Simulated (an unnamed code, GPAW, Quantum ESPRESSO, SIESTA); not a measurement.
# TiAs: programs and potentials compared

```xyz
4
Lattice="3.6802 0.0000 0.0000 -1.8401 3.1871 0.0000 0.0000 0.0000 6.0237" Properties=species:S:1:pos:R:3 pbc="T T T"
As    0.0000    2.1248    1.5059
As    1.8401    1.0624    4.5178
Ti    0.0000    0.0000    0.0000
Ti    0.0000    0.0000    3.0118
```

The cell is a database's computed one, not the measured one.

Alike in all runs: task band structure; functional PBEsol; k mesh 8 × 8 × 5; occupations fermi-dirac, width 0.05 eV; no spin polarisation; no spin-orbit coupling. Pressure is positive in compression and, in plane waves, holds the error of the finite cutoff.

```json
{"program and potentials": "Quantum ESPRESSO, GBRV 1.5 PBEsol", "plane-wave cutoff (eV)": "612", "notes": "8.5 valence electrons an atom on average", "pressure (GPa)": "-3.16"}
{"program and potentials": "GPAW, PAW data sets generated for this functional", "plane-wave cutoff (eV)": "600", "notes": "8.5 valence electrons an atom on average", "pressure (GPa)": "-3.42"}
{"program and potentials": "unnamed code, all-electron LAPW, scalar-relativistic", "plane-wave cutoff (eV)": "-", "notes": "-", "pressure (GPa)": "-3.52"}
{"program and potentials": "SIESTA, files PseudoDojo sr-pbesol-0.4.1-standard, DZP (energy shift 0.003 Ry; two zetas on semicore shells)", "plane-wave cutoff (eV)": "-", "notes": "atomic basis; 13.5 valence electrons an atom on average", "pressure (GPa)": "-1.79"}
```

The pressure spans -3.52 (unnamed code, all-electron LAPW, scalar-relativistic) to -1.79 GPa (SIESTA, files PseudoDojo sr-pbesol-0.4.1-standard, DZP (energy shift 0.003 Ry; two zetas on semicore shells)), with all-electron results at -3.52. Rows in atomic bases carry the error of their basis and grid, which can be large.

Differences between rows come from potentials, basis sets and numerical settings, since the functional is the same but for its coding. Runs on potential files found faulty are left out.

All four calculations put the cell under tension, so at the PBEsol level this NiAs-type TiAs would contract. The likely reason is that the database cell was relaxed with a functional such as PBE, whose stronger gradient correction to exchange tends to weaken bonds and expand lattices; PBEsol largely removes that expansion.

GPAW, at -3.42 GPa, lies closest to the all-electron value of -3.52 GPa, and Quantum ESPRESSO is also near it. Their electron count implies that the filled As d shell is kept in the core, and their agreement with LAPW suggests that this shell, compact and deep in energy, contributes little to the pressure. SIESTA gives the same sign but much weaker tension, although it treats more electrons explicitly. A missing semicore shell is therefore an unlikely explanation, and the limited flexibility of its orbitals is a more probable one.

The shared sign supports contraction of this cell, but says nothing about its stability against the TiP-type stacking known for TiAs.

Wall time with 4 atoms in the input: PBEsol band structure in the unnamed code, 38 s on 2 threads. The hosts were shared, so the times are rough. The unnamed code was a development build. The version of Quantum ESPRESSO was 7.5.
